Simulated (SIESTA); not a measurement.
NiH:

```
Ni H
1.0
     0.00000    1.83867    1.83867
     1.83867    0.00000    1.83867
     1.83867    1.83867    0.00000
Ni H
1 1
Direct
  0.00000 0.00000 0.00000
  0.50000 0.50000 0.50000
```

The cell comes from a database or a generator and needn't be the stable form of this composition.

| Item | Value |
| --- | --- |
| Program | SIESTA 5.4.2 |
| Task | single point |
| Functional | PBE |
| Potentials or basis | PseudoDojo 0.4 standard (PBE files) |
| Basis | DZP (energy shift 0.002 Ry) |
| Grid cutoff | 800 Ry |
| Energy shift | 0.002 Ry |
| k mesh | 12 × 12 × 12 |
| Occupations | fermi-dirac, width 0.05 eV |
| Spin | collinear spin, ferromagnetic start |
| Starting moments | [1.0, 0.0] μB |

On this cell: pressure 8.9 GPa; largest force zero by symmetry; net moment 0.00 μB per cell; band gap on the k mesh none (metal or under the smearing width).

The same run follows on a disturbed copy (atoms moved at random, drawn with an rms of 0.05 Å):

```xyz
2
Lattice="0.0000 1.8387 1.8387 1.8387 0.0000 1.8387 1.8387 1.8387 0.0000" Properties=species:S:1:pos:R:3 pbc="T T T"
Ni    0.0216   -0.0497    0.0373
H     1.8192    1.8252    1.8524
```

Question: What does the disturbed cell give?

Answer: The energy (extrapolated to zero smearing) moves by +1.1 meV/atom; pressure 9.2 GPa; largest force 0.083 eV/Å; net moment 0.00 μB per cell; band gap on the k mesh none (metal or under the smearing width).

Forces in eV/Å, atoms in the order of the input:
```
Ni  -0.059  0.051 -0.029
H    0.060 -0.050  0.028
```

Stress tensor (GPa, compression positive):
```
 9.24  0.06 -0.03
 0.06  9.22 -0.03
-0.03 -0.03  9.08
```

Caveats: semicore shells carry a single zeta, which can move pressures by several GPa and volumes by a few percent; the basis of atomic orbitals isn't converged, which shifts pressures, moduli and gaps.

Of two timed runs behind this (PBE single point; inputs of 2 atoms), the shorter took 1.9 min of wall time and the longer 2.1 min, on one thread of Arm Neoverse V2. Launch command of the longer: `siesta NiH.fdf > NiH.out 2>&1`. The hosts were shared with other jobs.
